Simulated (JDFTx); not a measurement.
A run of JDFTx 1.7.0 (patched build) is set up as follows.

The input GaP.in:

```
lattice \
    7.2597965397    -3.6298982698     0.0000000000 \
    0.0000000000     6.2871682298     0.0000000000 \
    0.0000000000     0.0000000000    11.9675084254
coords-type Lattice
ion Ga     0.3333333333     0.6666666667     0.0000544900 1
ion Ga     0.6666666667     0.3333333333     0.5000544900 1
ion P      0.3333333333     0.6666666667     0.3739455100 1
ion P      0.6666666667     0.3333333333     0.8739455100 1

ion-species pseudo/Ga.upf
ion-species pseudo/P.upf
elec-cutoff 40 320
elec-ex-corr orb-GLLBsc
kpoint-folding 8 8 4
elec-n-bands 25
electronic-SCF nIterations 100 energyDiffThreshold 1e-09 residualThreshold 1e-05
electronic-minimize nIterations 30 energyDiffThreshold 1e-7
converge-empty-states yes
forces-output-coords Cartesian

dump-name run.$VAR
dump End Ecomponents EigStats BandEigs Kpoints Forces ElecDensity Dtot KEdensity
```

Potentials or basis: PseudoDojo-SR-PBE-0.5-standard.

Command:

```bash
$ jdftx -c 1 -i GaP.in -o GaP.out
```

(1) What does it give for the band gap on the k mesh, Kohn-Sham part alone?

## Answers

(1) 1.22 eV, direct.

Caveat: the gap lacks the derivative discontinuity; a model potential gives levels but no total energy.

The GLLB-SC single point behind this (4 atoms in its input) needed 5.9 min (wall time) on one thread of Arm Neoverse V2. The host was shared with other jobs, which can slow a run.
